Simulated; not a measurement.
**LuTe: one input, then a changed one**

The cell is COD entry 1538178, as deposited and not checked against the literature; nothing was relaxed.

First run: DFT, PBE, all-electron PAW with datasets made for the crystal, scalar-relativistic.

Command: `dft run input.yaml --threads 1 --pin off --max-ram 2048MiB --backend cpu --events-out ev --progress --plain --runs-dir out` The run took 27 s on 1 thread of Intel(R) Xeon(R) 6975P-C (Granite Rapids) (shared host), peak memory 0.93 GiB.

```yaml
crystal:
  lattice:
    - [0.0, 2.9805, 2.9805]
    - [2.9805, 0.0, 2.9805]
    - [2.9805, 2.9805, 0.0]
  atoms:
    - { symbol: Lu, position: [0.0, 0.0, 0.0] }
    - { symbol: Te, position: [0.5, 0.5, 0.5] }
kpoints:
  mp_grid: { grid: [12, 12, 12] }
  band_path:
    path:
      - [0.0, 0.0, 0.0]
      - [0.5, 0.0, 0.5]
      - [0.625, 0.25, 0.625]
      - [0.375, 0.375, 0.75]
      - [0.0, 0.0, 0.0]
      - [0.5, 0.5, 0.5]
      - [0.5, 0.25, 0.75]
      - [0.5, 0.0, 0.5]
    npoints: 8
scf:
  occupations: { method: fermi_dirac, width: 0.03 }
hamiltonian:
  xc: pbe
  pseudopotentials: { kind: all_electron, datasets: crystal }
output:
  forces: true
  stress: true
  eigenvalues: true
  efg: { contact_densities: true }
```

Result: converged; pressure 3.02 GPa; 10 SCF iterations.

Spin–orbit coupling is left out, though it moves levels of the heavy atoms by tenths of an eV or more.

The input is then changed:

```diff
@@ -21,5 +21,5 @@
     npoints: 8
 scf:
-  occupations: { method: fermi_dirac, width: 0.03 }
+  occupations: { method: tetrahedron_uncorrected }
 hamiltonian:
   xc: pbe
```

(1) What does the second run give?

Results:

(1) It converged; energy at zero smearing +22.3 meV/atom from the first run; pressure 3.19 GPa; 10 SCF iterations.
